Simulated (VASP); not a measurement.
Runs of VASP 6.6.1 on SiC (Moissanite 3C). Symmetry: F-43m, No. 216, cubic system. The conventional cell has a = 4.358 Å, b = 4.358 Å, c = 4.358 Å, α = 90.00°, β = 90.00°, γ = 90.00°. Around Si (site symmetry -43m) lie 4 C at 1.89 Å. C (site symmetry -43m) is surrounded by 4 Si at 1.89 Å. 

```tsv
task	level	potentials or basis	cell	k mesh	cutoff (eV)	smearing	grid for exact exchange (PRECFOCK)	ladder	GW scheme	GW iterations	cutoff of the response function	mesh quality	gap on the mesh (eV)	pressure (GPa)	relaxed volume (Å³/atom)
relaxation of cell and atoms	SCAN	VASP PAW PBE potentials, release 64 (Si, C)	relaxed	10 × 10 × 10	600	fermi-dirac 0.05 eV	-	-	-	-	-	not flagged	1.71	0.0	10.30
relaxation of cell and atoms	PW91	VASP PAW PBE potentials, release 64 (Si, C)	relaxed	10 × 10 × 10	600	fermi-dirac 0.05 eV	-	-	-	-	-	not flagged	(c)	0.0	10.50
relaxation of cell and atoms	HSE03	VASP PAW PBE potentials, release 64 (Si, C)	relaxed	5 × 5 × 5	600	fermi-dirac 0.05 eV	Fast	-	-	-	-	coarse	2.53	0.0	(d)
relaxation of cell and atoms	r2SCAN	VASP PAW PBE potentials, release 64 (Si, C)	relaxed	10 × 10 × 10	600	fermi-dirac 0.05 eV	-	-	-	-	-	not flagged	1.72	0.0	10.32
relaxation of cell and atoms	rSCAN	VASP PAW PBE potentials, release 64 (Si, C)	relaxed	10 × 10 × 10	600	gaussian 0.05 eV	-	-	-	-	-	not flagged	(a)	0.0	10.27
relaxation of cell and atoms	revPBE+D3	VASP PAW PBE potentials, release 64 (Si, C)	relaxed	10 × 10 × 10	600	fermi-dirac 0.05 eV	-	-	-	-	-	not flagged	1.37	0.0	10.41
relaxation of cell and atoms	vdW-DF2	VASP PAW PBE potentials, release 64 (Si, C)	relaxed	10 × 10 × 10	600	fermi-dirac 0.05 eV	-	-	-	-	-	not flagged	(b)	0.0	10.83
```

Alike in all rows: no spin polarisation.

Task: Fill in the values left out.

Result: (a) 1.74; (b) 1.96; (c) 1.41; (d) 10.28.

Caveats: some runs use coarse meshes; the PAW data sets were made with another functional, which shifts forces and pressure a little; an odd mesh through Γ misses points on the zone boundary, where band edges often lie (some runs).

Not every run made on this cell is shown here.

Wall-clock times with 2 atoms in the input: PW91 cell relaxation, 21 s; revPBE+D3 cell relaxation, 28 s; r2SCAN cell relaxation, 57 s; rSCAN cell relaxation, 73 s; SCAN cell relaxation, 75 s; HSE03 cell relaxation, 1.8 min; vdW-DF2 cell relaxation, 2.8 min. They ran on one MPI rank of various AMD EPYC and Intel Xeon processors. Launch command: `mpirun -np 1 vasp_std > vasp.out`. Each time covers all that its run computed. The hosts were shared, so the times are rough.
